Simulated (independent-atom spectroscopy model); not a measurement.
**Photoelectron survey of LiMnVO₄**

Material: LiMnVO₄, density 3.663 g/cm³ (from a cell in the Crystallography Open Database). Simulated survey. Each area is atoms × Dirac-Hartree-Slater cross section × dipole angular factor (unpolarised light) × TPP-2M mean free path, with flat transmission and tabulated elemental binding energies, so there are no chemical shifts. The TPP-2M gap parameter is set to 0, which shortens the paths if the solid is an insulator. Listed are full shells bound by more than 14 eV, with kinetic energy above 150 eV and area above 1 % of the strongest (a doublet is listed only if both partners pass the cuts on binding and kinetic energy, and then whole if its stronger partner passes 1 %); Auger lines and the 2s levels of N, O and F are left out, and shallow levels are bands in real solids.

Conditions: photon energy 1486.7 eV, 54.7° between source and analyser.

Peaks as binding energy (eV) (assignment, relative intensity): 37.2 (V 3p, 11.7), 47.2 (Mn 3p, 16.6), 66.3 (V 3s, 6.2), 82.3 (Mn 3s, 7.8), 512.1 (V 2p3/2, 54.1), 519.8 (V 2p1/2, 27.8), 532.0 (O 1s, 100.0), 626.7 (V 2s, 28.6), 638.7 (Mn 2p3/2, 69.8), 649.9 (Mn 2p1/2, 35.8), 769.1 (Mn 2s, 29.6).

No peak is listed for Li: its lines are not excited, lie outside the range or fall under the cut.
